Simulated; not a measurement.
**La9Ge10Pt10 with hamiltonian.hubbard, scf.convergence.dr2_threshold changed**

All numbers are calculated (r2SCAN, no spin polarisation, no spin-orbit coupling; PAW set soft_2, 500 eV, k-mesh 3×3×3), not measured. These are the settings of the reference run.

Cell:

```
cell
1.0
    -4.2900   -8.5799    0.0000
    -8.5799    4.2900    0.0000
     6.4349    2.1450   -7.5211
Ge La Pt
10 9 10
Direct
  0.4326 0.5299 0.6599
  0.2315 0.1281 0.6591
  0.0323 0.7322 0.6645
  0.8276 0.3307 0.6593
  0.6272 0.9295 0.6599
  0.8802 0.6797 0.1622
  0.6815 0.2819 0.1621
  0.4863 0.8802 0.1667
  0.2778 0.4775 0.1558
  0.0798 0.0861 0.1666
  0.2488 0.7506 0.4937
  0.0515 0.3494 0.4969
  0.8452 0.9471 0.4969
  0.6447 0.5426 0.4937
  0.3039 0.0984 0.0036
  0.0995 0.7048 0.0037
  0.8950 0.2975 0.9936
  0.6992 0.8991 0.9988
  0.4983 0.4958 0.9937
  0.2610 0.3696 0.3301
  0.0607 0.9659 0.3297
  0.8657 0.5655 0.3317
  0.6690 0.1634 0.3299
  0.4686 0.7600 0.3301
  0.9151 0.9189 0.8321
  0.7188 0.5197 0.8315
  0.5125 0.1112 0.8314
  0.3170 0.7130 0.8322
  0.1115 0.3113 0.8231
```

The reference run of this cell is solved again as a single point with these keys changed:

| key | reference run | changed run |
| --- | --- | --- |
| hamiltonian.hubbard | not typed | {sites: [{species: Pt, l: d, u_eff: 3.0}], double_counting: fll} |
| scf.convergence.dr2_threshold | not typed | 1e-06 |

**Question.** How does the changed run end?

**Answer.** 

| quantity | reference run | changed run |
| --- | --- | --- |
| largest force (eV/Å) | 0.01 | 0.05 |
| gap on the mesh (eV) | 0.00 | 0.00 |

The Hamiltonian isn't the same, so energies aren't compared. It took 11 iterations.

Caveats: a single point, atoms not relaxed again; a change of U can also leave the f or d shell in another state.

Cost: 4 timed runs behind this (inputs of 6 to 30 atoms) took 19 s to 4.1 min of wall time each, on 8 threads of Intel Xeon 6975P-C (Granite Rapids). Of these: r2SCAN single point (30 atoms), 19 s; r2SCAN cell relaxation (6 atoms), 66 s; r2SCAN relaxation (29 atoms), 4.1 min. Launch command: `dft run input.yaml --threads 8 --pin off --max-ram 14336MiB --backend cpu --events-out ev --progress --plain --runs-dir out`. The times give a sense of scale, and aren't a controlled comparison. The hosts were shared, so the times are rough. The program was a development build.
